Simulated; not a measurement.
# NMR crystallography of Ca2Ta2O7 with an O vacancy: given against relaxed positions

Start: a cell of Ca2Ta2O7 (space group Fd-3m) built from a COD entry, with all atoms left at the host's positions.

```cif
data_Ca4Ta4O13
_symmetry_space_group_name_H-M 'F-43m'
_symmetry_Int_Tables_number 216
_cell_length_a 10.3700
_cell_length_b 10.3700
_cell_length_c 10.3700
_cell_angle_alpha 90.000
_cell_angle_beta 90.000
_cell_angle_gamma 90.000
loop_
_atom_site_label
_atom_site_type_symbol
_atom_site_symmetry_multiplicity
_atom_site_Wyckoff_symbol
_atom_site_fract_x
_atom_site_fract_y
_atom_site_fract_z
Ca Ca 16 e 0.6250 0.3750 0.6250
Ta Ta 16 e 0.1250 0.8750 0.1250
O9 O 4 c 0.7500 0.2500 0.7500
O10 O 24 f 0.2000 0.5000 0.5000
O11 O 24 g 0.2500 0.7500 0.4500
```

One atom of each set is listed; the run and its k-mesh use a cell of 21 atoms with edges of 7.33, 7.33, 7.33 Å.

All values are calculated (DFT, PBE, plane waves and PAW, scalar-relativistic, collinear spin, 420 eV cutoff, Γ-centred 3×3×3 k-points, Fermi–Dirac smearing 0.01 eV, cell charge +1), not measured. Start moments as typed (μB): 0.5 on each Ca, none on the rest.

The largest force at the start is 1.3 eV/Å. Relaxing the ions at fixed cell moves them by 0.077 Å at most (atom 1, Ca) and 0.042 Å rms.

```csv
site,moved (Å),first shell before,first shell after,V_zz before (10²¹ V/m²),η before
Ca,0.077,7 O at 2.25–2.58 Å,7 O at 2.17–2.61 Å,-2.69,0.00
Ta,0.002,6 O at 1.99 Å,6 O at 1.98 Å,19.14,0.00
O10,0.020,"2 Ta at 1.99 Å, angle 134°","2 Ta at 1.98 Å, angle 135°",-1.51,0.59
O11,0.042,"2 Ta at 1.99 Å, angle 134°","2 Ta at 1.98 Å, angle 136°",-0.77,0.07
```

(1) How do the gradients change?

Results:

(1) 

```json
{"site": "Ca", "V_zz after": "-3.55", "η after": "0.00", "change of V_zz": "-0.86"}
{"site": "Ta", "V_zz after": "14.61", "η after": "0.00", "change of V_zz": "-4.53"}
{"site": "O10", "V_zz after": "-0.93", "η after": "0.68", "change of V_zz": "+0.58"}
{"site": "O11", "V_zz after": "-0.75", "η after": "0.08", "change of V_zz": "+0.02"}
```

The largest change of V_zz is on Ta, from 19.14 to 14.61. In per cent, |V_zz| changes by +32 on Ca, -24 on Ta, -39 to -4 on O (all sites that start above 0.5). Sites without a gradient aren't listed.

The defect repeats with the cell of 21 atoms, so it feels its images: sites between two images don't show the values beside a lone defect, and zeros or small values of η there can come from the images' arrangement. Ca, O and Ta carry a gradient in the pure host already, so the values there aren't the defect's effect alone. A uniform background compensates the cell's charge. Without spin–orbit coupling the gradients at and beside Ta can be off by some per cent, at some sites by more. With these PAW files V_zz is typically within 2 to 3 % of all-electron values, but misses above 10 % occur on Ta.
Before: With a gap of 0.4 eV on this mesh, small gradients can still move by 0.1 × 10²¹ V/m² or more as the k-mesh gets denser. The cell keeps the host's lattice, where the PBE pressure is 5 GPa (in a charged cell this depends on the convention for the mean potential). The neighbours have not yet relaxed around the defect (largest force 1.3 eV/Å), so a real crystal will differ.
After: The relaxation keeps the symmetry of the vacancy's site, so distortions that break it, Jahn–Teller ones too, aren't explored. With a gap of 0.5 eV on this mesh, small gradients can still move by 0.1 × 10²¹ V/m² or more as the k-mesh gets denser. The cell keeps the host's lattice, where the PBE pressure is 8 GPa (in a charged cell this depends on the convention for the mean potential).

Cost: of two timed runs behind this (inputs of 21 atoms), the shorter needed 1.8 min of wall time and the longer 4.2 min, on one thread of Arm Neoverse N1. Launch command: `dft run input.yaml --threads 1 --pin off --max-ram 3072MiB --backend cpu --events-out ev --progress --plain --runs-dir out`. The machines were shared, and the program was a development build.
